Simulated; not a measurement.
# RhTe2 (Te2Rh-type): one cell under locks on the spin, part 2 of 2

Aim: hold or release the moments of RhTe2 (Te2Rh-type) in several ways at one fixed cell, and compare the energies. Cell and atoms stay fixed.

DFT PBEsol+U (U_eff = 4 eV on Rh d), plane waves, PAW.

## (5) Total moment locked, 5.00 μB per cell

The COD entry's cell or inner coordinates are ideal or old and differ from later refinements, so a difference from it is no clean test against experiment.

File input.yaml:

```yaml
crystal:
  lattice:
    - [3.91999974, 0.0, 0.0]
    - [-1.95999987, 3.39481935, 0.0]
    - [0.0, 0.0, 5.40999939]
  atoms:
    - { symbol: Te, position: [0.3333333333, 0.6666666667, 0.25] }
    - { symbol: Te, position: [0.6666666667, 0.3333333333, 0.75] }
    - { symbol: Rh, position: [0.0, 0.0, 0.0], spin: 5.0 }
basis:
  ecutwfc: 420
  ecutrho_ratio: 4
kpoints:
  mp_grid: { grid: [6, 6, 4] }
hamiltonian:
  xc: pbesol
  hubbard:
    sites:
      - { site: 2, l: d, u_eff: 4.0, starting_ns: [{ spin: up, occupation_matrix: s2up }, { spin: down, occupation_matrix: s2down }] }
    occupation_matrices:
      s2up:
        matrix:
          - [0.97, 0.0, 0.0, 0.0, 0.0]
          - [0.0, 0.97, 0.0, 0.0, 0.0]
          - [0.0, 0.0, 0.97, 0.0, 0.0]
          - [0.0, 0.0, 0.0, 0.97, 0.0]
          - [0.0, 0.0, 0.0, 0.0, 0.97]
      s2down:
        matrix:
          - [0.02, 0.0, 0.0, 0.0, 0.0]
          - [0.0, 0.02, 0.0, 0.0, 0.0]
          - [0.0, 0.0, 0.02, 0.0, 0.0]
          - [0.0, 0.0, 0.0, 0.02, 0.0]
          - [0.0, 0.0, 0.0, 0.0, 0.02]
    ns_hold: { iters: 8 }
scf:
  occupations: { method: gaussian, width: 0.05 }
  lower_state_search: "off"
  max_iter: 150
output:
  forces: true
  stress: true
  eigenvalues: true
  populations: true
  hubbard: { sites: [{ site: 2, l: d }] }
magnetization:
  spin_polarized: true
  initial_magnetization: 5.0
  spin_locking: { lock_magnetization: hard }
```

At this filling each channel is wholly full or empty, so no choice of orbitals remains. The typed matrices put 0.97 on the chosen orbitals and 0.02 on the others, and are held for 8 cycles. The lock stays on to the end, so the result is a constrained state.

On the command line:

```sh
$ dft run input.yaml --threads 2 --pin off --max-ram 3072MiB --backend cpu --events-out ev --progress --plain --runs-dir out
```

Log:

```text
Warning: output.stress: scf.convergence.dr2_threshold = 1e-7 eV (the SCF's general default) is looser than the 3e-10 eV advised for a printed stress (1e-10 eV for each atom of the cell: 3). What an SCF threshold leaves in a stress goes as its square root, and in the free energy as the threshold itself, and one threshold admits the most on a small cell: of the crystals measured, under no hybrid functional and no lock of the moments, on runs that ended without the residual-converged pass, on stresses that held no estimate of that error, the worst erred by over 100 MPa in a component at 1e-7 eV an atom and by under 5 at 1e-10. Set scf.convergence.dr2_threshold to 3e-10 eV or tighter. The threshold is an SCF's pass mark: one that does not reach it within its budget of iterations ends unconverged, or closes short of it on a stop that the run arms, and scf.convergence.dr2_threshold's page says what that costs each kind of run
Warning: RAYON_NUM_THREADS=2 ignored (pool sized by the plan → 2); use --threads N
Te: projections on atomic orbitals take those of the free atom [Kr] 4d10 5s2 5p4, of charge +0.00 (hamiltonian.pseudopotentials.projection_atoms); the dataset's partial waves leave at most 7.8e-6 of an orbital's norm unspanned inside its sphere
Rh: projections on atomic orbitals take those of the free atom [Ar 3d10] 4s2 4p6 4d8 5s1, of charge +0.00 (hamiltonian.pseudopotentials.projection_atoms); the dataset's partial waves leave at most 8.9e-6 of an orbital's norm unspanned inside its sphere
Engine: dft, aarch64-unknown-linux-gnu
Pseudopotentials: kind: paw
Pseudopotential: Te, paw, valence charge 16, recommended cutoff 420 eV (normal), Te.paw
Pseudopotential: Rh, paw, valence charge 17, recommended cutoff 420 eV (normal), Rh.paw
Functional definition: PBEsol
  exchange = pbesol_x
  correlation = pbesol_c
Crystal: 3 atoms, lattice volume = 71.995 Å³
Basis set: ecut = 420 eV, 1399 PW (Γ), exchange–correlation on 54×54×80 points (8 copies of the dense FFT grid, shifted against one another)
Bands: 33, of which v1, the nominal top of the filled ones, is band 25 counted from 1 (24 counted from 0)
Symmetry: 12 space group operations
Space group: P-3m1 (ITA 164), of the structure as read, at distance tolerance 4.2e-5 Å
Magnetic group: BNS 164.85 (UNI 1315), of the structure as read, at distance tolerance 4.2e-5 Å
k-points: 24 of 144
Non-local potential: Te, projectors of the file, l = 0: 2, l = 1: 2, l = 2: 2, l = 3: 2
Non-local potential: Rh, projectors of the file, l = 0: 3, l = 1: 2, l = 2: 2, l = 3: 1
PAW form: soft (Blöchl's): semilocal exchange-correlation on the pseudo side does not see the compensation charge
PAW frozen core: Te, regenerated for the run's functional, and the local potential with it (the file was generated under x = pbe(κ = 0.804, μ = 0.2195149727645171), c = pbe(β = 0.06672455060314922))
PAW frozen core: Rh, regenerated for the run's functional, and the local potential with it (the file was generated under x = pbe(κ = 0.804, μ = 0.2195149727645171), c = pbe(β = 0.06672455060314922))
PAW one-centre angular grid: Te, 590 points (default); XC on 64 Gauss nodes
PAW one-centre angular grid: Rh, 590 points (default); XC on 64 Gauss nodes
Initial density: superposition of atomic densities (chi_scale 0.1, normalization cell)
Starting moments: Σ|m| = 5 μB on 1 of 3 sites
Initial wavefunctions: pseudopotential atomic-orbital guess
Functional: x = pbesol(κ = 0.804, μ = 0.12345679012345678), c = pbesol(β = 0.046)
SCF iter   1: F=—  HF=-20133.558763 eV  |F-HF|=—  |Δ(HF+E_count)|=         —  Δρ=1.07e-1 (↑1.07e-1 ↓3.94e-2)  dr2=1.92e1  dr2_m=1.96e0  M=5.000 μB ∫|m|=5.000 μB  β_m=0.30  ethr=3.10e-3  ⟨swp⟩=8.5  Hψ=7507  notcnv=0  defer=3
preconditioner: auto → Resta (q_TF=auto, 2.559 Å⁻¹)  ε∞=4.8  [insulator: Δε(μ)=0.081 eV  Ē_g=10.325 eV  σ=0.050 eV  W_gap=0.60  n_scr=22 (ndim 8)  ℏωp=20.1 eV  f_vac=0.005  D(μ)=0.29/eV (n_scr^D=0)  ε∞_Penn≈4.8]
spin=Collinear: Resta preconditioning applied to the charge; magnetization (m = ρ↑ − ρ↓) channel mixes plain (no charge-response kernel on spin).
SCF iter   2: F=—  HF=-20130.685921 eV  |F-HF|=—  |Δ(HF+E_count)|=    2.87e0  Δρ=6.20e-2 (↑6.20e-2 ↓5.43e-2)  dr2=5.59e-1  dr2_m=2.12e0  M=5.000 μB ∫|m|=5.000 μB  β_m=0.37  ethr=3.10e-3  ⟨swp⟩=3.0  Hψ=3587  notcnv=0  defer=158
preconditioner: auto → Kerker (q_TF=auto, 2.559 Å⁻¹)  [metal: Δε(μ)=0.008 eV  Ē_g=9.822 eV  σ=0.050 eV  W_gap=0.09  n_scr=22 (ndim 8)  ℏωp=20.1 eV  f_vac=0.006  D(μ)=5.05/eV (n_scr^D=54)]
spin=Collinear: Kerker preconditioning applied to the charge; magnetization (m = ρ↑ − ρ↓) channel mixes plain (no charge-response kernel on spin).
SCF iter   3: F=—  HF=-20131.147891 eV  |F-HF|=—  |Δ(HF+E_count)|=   4.62e-1  Δρ=5.26e-2 (↑3.51e-2 ↓5.26e-2)  dr2=4.94e-1  dr2_m=1.24e0  M=5.000 μB ∫|m|=5.000 μB  β_m=0.69  ethr=1.14e-3  ⟨swp⟩=1.6  Hψ=2019  notcnv=0  defer=158
SCF iter   4: F=—  HF=-20131.462913 eV  |F-HF|=—  |Δ(HF+E_count)|=   3.15e-1  Δρ=1.11e-2 (↑1.11e-2 ↓8.16e-3)  dr2=9.97e-2  dr2_m=4.03e-2  M=5.000 μB ∫|m|=5.000 μB  β_m=0.65  ethr=1.01e-3  ⟨swp⟩=2.5  Hψ=2613  notcnv=0  defer=155
SCF iter   5: F=—  HF=-20131.471197 eV  |F-HF|=—  |Δ(HF+E_count)|=   8.28e-3  Δρ=4.03e-3 (↑2.84e-3 ↓4.03e-3)  dr2=2.36e-2  dr2_m=2.59e-3  M=5.000 μB ∫|m|=5.000 μB  β_m=0.83  ethr=2.03e-4  ⟨swp⟩=2.5  Hψ=2291  notcnv=0  defer=153
SCF iter   6: F=—  HF=-20131.470737 eV  |F-HF|=—  |Δ(HF+E_count)|=   4.60e-4  Δρ=1.27e-3 (↑4.86e-4 ↓1.27e-3)  dr2=2.57e-3  dr2_m=3.23e-4  M=5.000 μB ∫|m|=5.000 μB  β_m=0.82  ethr=4.82e-5  ⟨swp⟩=2.0  Hψ=1921  notcnv=0  defer=153
SCF iter   7: F=—  HF=-20131.470476 eV  |F-HF|=—  |Δ(HF+E_count)|=   2.61e-4  Δρ=3.62e-4 (↑1.49e-4 ↓3.62e-4)  dr2=2.10e-4  dr2_m=2.18e-5  M=5.000 μB ∫|m|=5.000 μB  β_m=0.91  ethr=5.25e-6  ⟨swp⟩=2.4  Hψ=2302  notcnv=0  defer=153
SCF iter   8: F=—  HF=-20131.470475 eV  |F-HF|=—  |Δ(HF+E_count)|=   1.50e-6  Δρ=1.54e-4 (↑3.02e-5 ↓1.54e-4)  dr2=2.23e-5  dr2_m=4.35e-6  M=5.000 μB ∫|m|=5.000 μB  β_m=0.95  ethr=4.29e-7  ⟨swp⟩=2.0  Hψ=2243  notcnv=0  defer=153
SCF iter   9: F=—  HF=-20131.470479 eV  |F-HF|=—  |Δ(HF+E_count)|=   4.53e-6  Δρ=3.44e-5 (↑1.38e-5 ↓3.44e-5)  dr2=2.04e-6  dr2_m=2.03e-7  M=5.000 μB ∫|m|=5.000 μB  β_m=0.95  ethr=4.56e-8  ⟨swp⟩=1.5  Hψ=1645  notcnv=0  defer=153
Mixer restart at iter 9: flushing history
[... 5 lines left out ...]
SCF iter  15: F=—  HF=-20134.352258 eV  |F-HF|=—  |Δ(HF+E_count)|=    1.47e0  Δρ=1.05e-2 (↑4.49e-3 ↓1.05e-2)  dr2=4.50e-2  dr2_m=1.84e-2  M=5.000 μB ∫|m|=5.000 μB  β_m=0.67  ethr=4.17e-9  ⟨swp⟩=5.7  Hψ=6406  notcnv=0  defer=155
SCF iter  16: F=—  HF=-20134.965082 eV  |F-HF|=—  |Δ(HF+E_count)|=   6.13e-1  Δρ=2.03e-2 (↑1.80e-3 ↓2.03e-2)  dr2=2.26e-1  dr2_m=6.29e-2  M=5.000 μB ∫|m|=5.000 μB  β_m=0.70  ethr=4.17e-9  ⟨swp⟩=6.2  Hψ=6886  notcnv=0  defer=156
SCF iter  17: F=—  HF=-20135.074640 eV  |F-HF|=—  |Δ(HF+E_count)|=   1.10e-1  Δρ=1.09e-2 (↑7.78e-4 ↓1.09e-2)  dr2=4.49e-2  dr2_m=1.88e-2  M=5.000 μB ∫|m|=5.000 μB  β_m=0.85  ethr=4.17e-9  ⟨swp⟩=5.0  Hψ=5578  notcnv=0  defer=157
SCF iter  18: F=—  HF=-20135.130858 eV  |F-HF|=—  |Δ(HF+E_count)|=   5.62e-2  Δρ=2.47e-3 (↑2.22e-4 ↓2.47e-3)  dr2=1.41e-3  dr2_m=1.04e-3  M=5.000 μB ∫|m|=5.000 μB  β_m=0.91  ethr=4.17e-9  ⟨swp⟩=5.0  Hψ=5207  notcnv=0  defer=157
SCF iter  19: F=—  HF=-20135.131344 eV  |F-HF|=—  |Δ(HF+E_count)|=   4.85e-4  Δρ=2.18e-3 (↑1.27e-4 ↓2.18e-3)  dr2=7.92e-4  dr2_m=7.79e-4  M=5.000 μB ∫|m|=5.000 μB  β_m=0.95  ethr=4.17e-9  ⟨swp⟩=3.4  Hψ=3763  notcnv=0  defer=156
SCF iter  20: F=—  HF=-20135.133427 eV  |F-HF|=—  |Δ(HF+E_count)|=   2.08e-3  Δρ=1.19e-3 (↑4.80e-5 ↓1.19e-3)  dr2=2.33e-4  dr2_m=2.36e-4  M=5.000 μB ∫|m|=5.000 μB  β_m=0.98  ethr=4.17e-9  ⟨swp⟩=3.2  Hψ=3742  notcnv=0  defer=156
SCF iter  21: F=—  HF=-20135.134348 eV  |F-HF|=—  |Δ(HF+E_count)|=   9.21e-4  Δρ=1.83e-4 (↑3.24e-5 ↓1.83e-4)  dr2=1.38e-5  dr2_m=5.40e-6  M=5.000 μB ∫|m|=5.000 μB  β_m=0.97  ethr=4.17e-9  ⟨swp⟩=3.2  Hψ=3788  notcnv=0  defer=156
SCF iter  22: F=—  HF=-20135.134369 eV  |F-HF|=—  |Δ(HF+E_count)|=   2.03e-5  Δρ=3.18e-5 (↑1.59e-5 ↓3.18e-5)  dr2=2.29e-6  dr2_m=8.75e-8  M=5.000 μB ∫|m|=5.000 μB  β_m=0.98  ethr=4.17e-9  ⟨swp⟩=2.2  Hψ=2637  notcnv=0  defer=156
SCF iter  23: F=—  HF=-20135.134369 eV  |F-HF|=—  |Δ(HF+E_count)|=   5.83e-8  Δρ=9.31e-6 (↑6.03e-6 ↓9.31e-6)  dr2=1.51e-7  dr2_m=1.37e-8  M=5.000 μB ∫|m|=5.000 μB  β_m=0.99  ethr=4.17e-9  ⟨swp⟩=2.1  Hψ=2260  notcnv=0  defer=156
SCF iter  24: F=-20135.134369 eV  HF=-20135.134369 eV  |F-HF|=2.94e-9  |Δ(HF+E_count)|=   8.83e-8  Δρ=3.49e-6 (↑1.46e-6 ↓3.49e-6)  dr2=1.72e-8  dr2_m=1.61e-9  M=5.000 μB ∫|m|=5.000 μB  ethr=2.04e-10  ⟨swp⟩=10.5  Hψ=7103  notcnv=0
SCF 1 converged in 24 iterations: F = -20135.134369 eV  dr2 = 1.72e-8
SCF converged after 24 iterations
Stability checked in part: among states of this total moment the steps that led to this state did not find it unstable. No probe was made; neither looks for a lower state of another moment (fixed_total_moment; see scf.lower_state_search)
Magnetization: 5.0000 μB (27.0000 up, 22.0000 down)
Absolute magnetization: 5.0028 μB (∫|ρ↑−ρ↓|, with the PAW one-centre terms)
Spin contamination: 0.0023 ħ² per cell (⟨S²⟩ above its minimum at these occupations)
Per-site moments (μB) at R_I (Å): [(0.7370512982510393, 1.087576294341348), (0.737051298251039, 1.087576294341348), (1.796918506638632, 1.087576294341348)]
Free energy (F): -20135.134369 eV
Harris-Foulkes:  -20135.134369 eV  (|F-HF|=2.94e-9)
Internal energy: -20135.133251 eV  (E = F + TS)
E sigma→0 (E₀):  -20135.133810 eV
Entropy (-TS):   -0.001117 eV (-0.372 meV/atom)
Fermi energy:    13.105949 (↑ 15.601994, ↓ 11.161930) eV
--- Per-component energies (eV) ---
  E_band       = -646.588465
  E_kinetic    = 947.560295
  E_local      = -4714.774010  (includes V_loc(G=0)·N_el)
  E_nonlocal   = -251.654209
  E_hartree    = 2456.363050
  E_xc         = -469.927389
  E_vxc        = -489.707706  (∫ρ·V_xc dr)
  E_hubbard    = 1.635537  (on-site DFT+U / exact-exchange correction)
  E_vhub       = -13.035407  (the Hubbard potential's part of the band-sum identity)
  E_paw        = -12697.304986  (= ΣΔE_a)
  E_vpaw       = -1037.707455  (= ΣTr[D̂ρ^β])
  E_aug_tail   = 0.000491  (compensation charges beyond the density's cutoff)
  E_ewald      = -5408.057861
  E_core_change = 1.025830  (= ΣΔE_core)
  E_smearing   = -0.001117  (= −TS)
  E_closure    = 0.000000  (closes the sum)
  Σ components = -20135.134369   (vs F -20135.134369, Δ=0.00e0)
--- Specified on-site occupations, and those of the state reported ---
  electrons in the specified blocks: 4.9500 specified, 8.1532 found
  site 2 (l=d) ↓: largest change of an orbital's occupation 0.8600; electrons 0.1000 specified, 3.2127 found; spectral distance 1.5255
  site 2 (l=d) ↑: largest change of an orbital's occupation 0.0238; electrons 4.8500 specified, 4.9405 found; spectral distance 0.0416
--- Forces (eV/Å), atoms counted from 1 ---
  atom   1  Te     0.00000000    -0.00000000     2.00266909
  atom   2  Te    -0.00000000     0.00000000    -2.00266909
  atom   3  Rh    -0.00000000     0.00000000     0.00000000
  max |Σ_I F_I| component: 4.44e-16 eV/Å
--- Stress (GPa, compression-positive) ---
       21.115867       0.000000       0.000000
       -0.000000      21.115867       0.000000
        0.000000       0.000000      22.710236
  P = ⅓ Tr σ = 21.6473 GPa (216.473 kbar)
--- Band table (eV; the first three rows and the last of 48) ---
  k-point 0 ↑: bands = ["-66.2565", "-34.7260", "-34.0502", "-34.0502", "-23.9994", "-23.9994", "-23.9848", "-23.9848", "-23.9808", "-23.9808", "-23.9678", "-23.9678", "-23.9634", "-23.9634", "-0.9883", "2.0439", "5.4720", "6.3031", "6.3031", "7.8206", "7.8206", "9.0487", "12.7584", "12.7584", "13.9544", "13.9544", "14.3396", "16.1515", "18.5842", "19.3481", "19.3481", "22.4867", "23.0154"]
  k-point 1 ↑: bands = ["-66.2565", "-34.7260", "-34.0503", "-34.0503", "-23.9965", "-23.9965", "-23.9870", "-23.9870", "-23.9800", "-23.9800", "-23.9686", "-23.9671", "-23.9649", "-23.9649", "-0.7352", "1.3428", "6.0898", "6.3216", "6.3216", "7.8128", "7.8128", "9.4827", "12.4273", "12.4273", "13.1656", "14.4523", "14.4523", "16.5212", "19.0929", "19.0929", "19.1668", "21.4252", "21.5579"]
  k-point 2 ↑: bands = ["-66.2565", "-34.7261", "-34.0502", "-34.0502", "-23.9912", "-23.9912", "-23.9905", "-23.9905", "-23.9805", "-23.9805", "-23.9689", "-23.9668", "-23.9663", "-23.9663", "-0.2580", "0.5306", "6.3403", "6.3403", "6.5593", "7.8057", "7.8057", "10.5598", "11.5422", "12.1963", "12.1963", "14.8955", "14.8955", "17.2492", "18.7756", "18.7756", "18.9580", "20.3329", "20.9344"]
  k-point 23 ↓: bands = ["-64.8755", "-32.9981", "-32.7909", "-32.7909", "-23.7956", "-23.7956", "-23.7952", "-23.7933", "-23.7768", "-23.7767", "-23.7767", "-23.7718", "-23.7570", "-23.7570", "2.2420", "2.2420", "7.5057", "7.5057", "8.7068", "9.8555", "10.0819", "10.0819", "10.8223", "10.8223", "12.7598", "16.2179", "16.2179", "20.3593", "20.3593", "20.7940", "21.5013", "22.4947", "22.9362"]
Occupation matrices written to <dir>
--- Löwdin populations: 3 sites ---
  site symbol       q [e]    m [muB]
     0     Te     15.9797     1.5613
     1     Te     15.9797     1.5613
     2     Rh     16.7933     1.7569
  spilling = 0.005049 (of n_electrons = 49.000000)
--- Occupation matrices: 1 shell (run DFT+U table (all-electron-ortho-atomic); ε = 5.73e-3) ---
  Rh2 d_4D: site group D3d (-3m)
  Rh2 d_4D up     Tr n = 4.9405  λ = 0.983 0.983 0.990 0.990 0.994  [2× x2-y2 0.41 Eg(1.00) | 3× z2 0.33 Eg(0.67)]
  Rh2 d_4D dn     Tr n = 3.2127  λ = 0.118 0.667 0.667 0.880 0.880  [z2 1.00 A1g(1.00) | 2× x2-y2 0.26 Eg(1.00) | 2× xz 0.26 Eg(1.00)]
  specified occupation → Rh2 d_4D up: matrix, ‖Δ‖_F = 0.0416, Tr Δ = -0.0905, displaced = 0.0452, d_λ = 0.0416; orbital distance = 0.0000
  specified occupation → Rh2 d_4D dn: matrix, ‖Δ‖_F = 1.5255, Tr Δ = -3.1127, displaced = 1.5564, d_λ = 1.5255; orbital distance = 0.0000
  Tr n, λ and their labels are of the run-group-symmetrised matrices; stabiliser: 12 of 24 elements of G0×{1,Θ} (closed), max defect 2.9e-15 at τ = 1.2e-3
```

Run time: 12 s. Hardware: 2 threads of Arm Neoverse V1, shared host; peak memory 0.45 GiB.

Result: no gap, pressure 21.6 GPa, moments in spheres Te 0.74; Rh 1.80 μB, largest force component 2.00 eV/Å, 12 symmetry operations imposed. The program reports that the typed filling wasn't kept.

How the shells are filled (orbitals counted by the eigenvalues of the occupation matrices):

| shell | channel | electrons | over 0.8 | 0.2 to 0.8 | under 0.2 |
| --- | --- | --- | --- | --- | --- |
| Rh 4d (atom 3) | up | 4.94 | 5 | 0 | 0 |
| Rh 4d (atom 3) | down | 3.21 | 2 | 2 | 1 |

## (6) Total moment locked, 1.25 μB per cell

File input.yaml:

```yaml
crystal:
  lattice:
    - [3.91999974, 0.0, 0.0]
    - [-1.95999987, 3.39481935, 0.0]
    - [0.0, 0.0, 5.40999939]
  atoms:
    - { symbol: Te, position: [0.3333333333, 0.6666666667, 0.25] }
    - { symbol: Te, position: [0.6666666667, 0.3333333333, 0.75] }
    - { symbol: Rh, position: [0.0, 0.0, 0.0], spin: 1.25 }
basis:
  ecutwfc: 420
  ecutrho_ratio: 4
kpoints:
  mp_grid: { grid: [6, 6, 4] }
hamiltonian:
  xc: pbesol
  hubbard: { sites: [{ site: 2, l: d, u_eff: 4.0 }] }
scf:
  occupations: { method: gaussian, width: 0.05 }
  lower_state_search: "off"
  max_iter: 150
output:
  forces: true
  stress: true
  eigenvalues: true
  populations: true
  hubbard: { sites: [{ site: 2, l: d }] }
magnetization:
  spin_polarized: true
  initial_magnetization: 1.25
  spin_locking: { lock_magnetization: hard }
```

The lock stays on to the end, so the result is a constrained state.

On the command line:

```sh
$ dft run input.yaml --threads 2 --pin off --max-ram 3072MiB --backend cpu --events-out ev --progress --plain --runs-dir out
```

Log, shortened:

```text
Warning: output.stress: scf.convergence.dr2_threshold = 1e-7 eV (the SCF's general default) is looser than the 3e-10 eV advised for a printed stress (1e-10 eV for each atom of the cell: 3). What an SCF threshold leaves in a stress goes as its square root, and in the free energy as the [...]
Warning: RAYON_NUM_THREADS=2 ignored (pool sized by the plan → 2); use --threads N
Te: projections on atomic orbitals take those of the free atom [Kr] 4d10 5s2 5p4, of charge +0.00 (hamiltonian.pseudopotentials.projection_atoms); the dataset's partial waves leave at most 7.8e-6 of an orbital's norm unspanned inside its sphere
Rh: projections on atomic orbitals take those of the free atom [Ar 3d10] 4s2 4p6 4d8 5s1, of charge +0.00 (hamiltonian.pseudopotentials.projection_atoms); the dataset's partial waves leave at most 8.9e-6 of an orbital's norm unspanned inside its sphere
[...]
Pseudopotentials: kind: paw
Pseudopotential: Te, paw, valence charge 16, recommended cutoff 420 eV (normal), Te.paw
[...]
  atom   2  Te    -0.00000000     0.00000000    -0.29151168
  atom   3  Rh    -0.00000000     0.00000000     0.00000000
[...]
--- Stress (GPa, compression-positive) ---
        0.506127      -0.000000      -0.000000
       -0.000000       0.506127      -0.000000
       -0.000000       0.000000      -0.221096
  P = ⅓ Tr σ = 0.2637 GPa (2.637 kbar)
--- Band table (eV; the first three rows and the last of 48) ---
[...]
Occupation matrices written to <dir>
--- Löwdin populations: 3 sites ---
  site symbol       q [e]    m [muB]
     0     Te     15.8219     0.4551
     1     Te     15.8219     0.4551
     2     Rh     17.1449     0.3087
  spilling = 0.004313 (of n_electrons = 49.000000)
--- Occupation matrices: 1 shell (run DFT+U table (all-electron-ortho-atomic); ε = 1.60e-3) ---
  Rh2 d_4D: site group D3d (-3m)
  Rh2 d_4D up     Tr n = 4.4157  λ = 0.748 0.748 0.971 0.975 0.975  [2× xz 0.32 Eg(1.00) | z2 1.00 A1g(1.00) | 2× x2-y2 0.32 Eg(1.00)]
  Rh2 d_4D dn     Tr n = 4.1145  λ = 0.654 0.654 0.931 0.931 0.946  [2× xz 0.33 Eg(1.00) | 2× x2-y2 0.33 Eg(1.00) | z2 1.00 A1g(1.00)]
  Tr n, λ and their labels are of the run-group-symmetrised matrices; stabiliser: 12 of 24 elements of G0×{1,Θ} (closed), max defect 2.9e-15 at τ = 3.4e-4
```

Run time: 5.2 s. Hardware: 2 threads of Arm Neoverse V1, shared host; peak memory 0.45 GiB.

Result: no gap, pressure 0.3 GPa, moments in spheres Te 0.22; Rh 0.34 μB, largest force component 0.29 eV/Å, 12 symmetry operations imposed.

The shells' filling, with natural orbitals sorted by occupation:

| shell | channel | electrons | over 0.8 | 0.2 to 0.8 | under 0.2 |
| --- | --- | --- | --- | --- | --- |
| Rh 4d (atom 3) | up | 4.42 | 3 | 2 | 0 |
| Rh 4d (atom 3) | down | 4.11 | 3 | 2 | 0 |

## (7) Results

The summary covers parts 1 to 2.

Energies count from the lowest free state and have the smearing extrapolated to zero.

| start | energy (meV/atom) | gap (eV) | pressure (GPa) | largest moment (μB) | SCF cycles | time |
| --- | --- | --- | --- | --- | --- | --- |
| ferromagnetic start, free, symmetry kept, no search | 0.0 | metal | -1.3 | 0.00 | 18 | 7.9 s |
| total moment held at first, then free, 2.50 μB per cell | 0.0 | metal | -1.3 | 0.00 | 20 | 8.4 s |
| ferromagnetic start, free, natural orbitals of the symmetric run filled by rank | 0.0 | metal | -1.3 | 0.00 | 25 | 12 s |
| total moment locked, 1.25 μB per cell [held] | 181.9 | metal | 0.3 | 0.34 | 10 | 5.2 s |
| total moment locked, 5.00 μB per cell [held] | 1860.6 | metal | 21.6 | 1.80 | 24 | 12 s |

The 3 free runs end within about 1 meV/atom of each other. The cheapest of the held states, «total moment locked, 1.25 μB per cell», lies +182 meV/atom from the lowest free state; part of that can come from another filling of the orbitals. The lowest state found need not be the ground state, and the geometry wasn't relaxed for any of them.
